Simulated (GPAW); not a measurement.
Runs of GPAW 26.7.0 on MnS. The structure is cubic, space group F-43m (No. 216). Conventional cell: a = 4.947 Å, b = 4.947 Å, c = 4.947 Å, α = 90.00°, β = 90.00°, γ = 90.00°. Around Mn (site symmetry -43m) lie 4 S at 2.14 Å. S (site symmetry -43m) is surrounded by 4 Mn at 2.14 Å. The cell is a database's computed one.

| task | level | potentials or basis | cell | band path | band points | optimizer | fmax | max steps | gap on the mesh (eV) | pressure (GPa) | moment (μB) |
| --- | --- | --- | --- | --- | --- | --- | --- | --- | --- | --- | --- |
| band structure | r2SCAN | GPAW PAW data sets (gpaw-data 1.2.1), pw | as given | GXWKGLUWLK,UX | 60 | - | - | - | - | 32.5 | 3.58 |
| relaxation of cell and atoms | RPBE | the program's PAW data sets (release 1.2.1) made for this functional, pw | relaxed to 10 GPa | - | - | FIRE | 0.01 eV/Å | 100 | none | 10.1 | (a) |
| band structure | revPBE | the program's PAW data sets (release 1.2.1) made for this functional, pw | as given | GXWKGLUWLK,UX | 100 | - | - | - | - | 6.7 | 0.20 |
| relaxation of cell and atoms | revPBE | the program's PAW data sets (release 1.2.1) made for this functional, pw | relaxed to 1 GPa | - | - | FIRE | 0.02 eV/Å | 40 | none | 1.0 | 0.23 |

Alike in all rows: spin collinear, ferromagnetic start; k mesh 9 × 9 × 9; cutoff (eV) 600; smearing fermi-dirac 0.05 eV.

Fill in the values left out.

(a) 0.19.

Caveats: semilocal functionals often make such compounds metallic where correlation or magnetic order opens a gap, which also shifts bond lengths; the moment fell far below its start of 4 μB, so a state of higher moment may lie lower in energy (some runs); each step starts from the last one's moments, so a moment once lost doesn't come back (some runs); the real-space grid changes only in steps as the cell moves (some runs); the pressure on the cell as given is tens of GPa (some runs); the PAW data sets were made with another functional, which shifts forces and pressure a little (some runs); a cell with one magnetic atom can't hold antiferromagnetic order, which such compounds often take (some runs).

A gap of «none» marks a metal or a gap under the smearing width.

Runs at the PBE level aren't shown here.

Wall times with 2 atoms in the input: revPBE band structure, 2.4 min; revPBE cell relaxation, 4 min; r2SCAN band structure, 4.6 min; RPBE cell relaxation, 5.2 min. They ran on one thread of Arm Neoverse N1. The times give a sense of scale, and aren't a controlled comparison. The hosts were shared with other jobs, which can slow a run.
